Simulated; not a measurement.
## TlCl (Pm-3m), tetragonal deformation path

Computed with an electronic-structure code, DFT PBE+D3(BJ), scalar-relativistic, plane waves, PAW. Cutoff 420 eV, Γ-centred 8×8×8 k-points, Gaussian smearing of 0.05 eV. Spin–orbit coupling is left out, which matters for the heavy elements here. No spin polarisation. Energies are free energies at this smearing, counted from the undisturbed cell; pressure is positive in compression.

Zero of the scan (relaxed at this level):

```yaml
crystal:
  lattice:
    - [3.91768, 0.00000, 0.00000]
    - [0.00000, 3.91768, 0.00000]
    - [0.00000, 0.00000, 3.91768]
  atoms:
    - { symbol: Tl, position: [0.00000, 0.00000, 0.00000] }
    - { symbol: Cl, position: [0.50000, 0.50000, 0.50000] }
```

At fixed volume and fractional coordinates, lengths along (0.000, 0.000, 1.000) are scaled against those across it; ρ is that ratio over its starting value.

```
    ρ  ΔE (meV/atom) pressure (GPa) gap on the mesh (eV)
0.650          469.7             0.7                  0.00
0.707          294.8            -0.5                  0.00
0.780          147.2            -0.6                  0.88
0.850           62.4             1.5                  1.61
0.920           14.7             0.6                  1.88
0.960            3.4             0.1                  2.05
1.000            0.0             0.0                  2.23
1.050            4.7             0.2                  2.06
1.100           18.1             0.7                  1.89
1.200           70.1             1.6                  1.54
1.300          147.0            -0.3                  1.20
1.414          253.7            -1.9                  0.49
1.500          348.4            -2.1                  0.00
```

Where the gap reads zero the k-mesh, chosen for the insulator, is on the coarse side.

Cost: 13 runs of about 0.84 core-minutes in all, on Arm Neoverse V1 (shared hosts).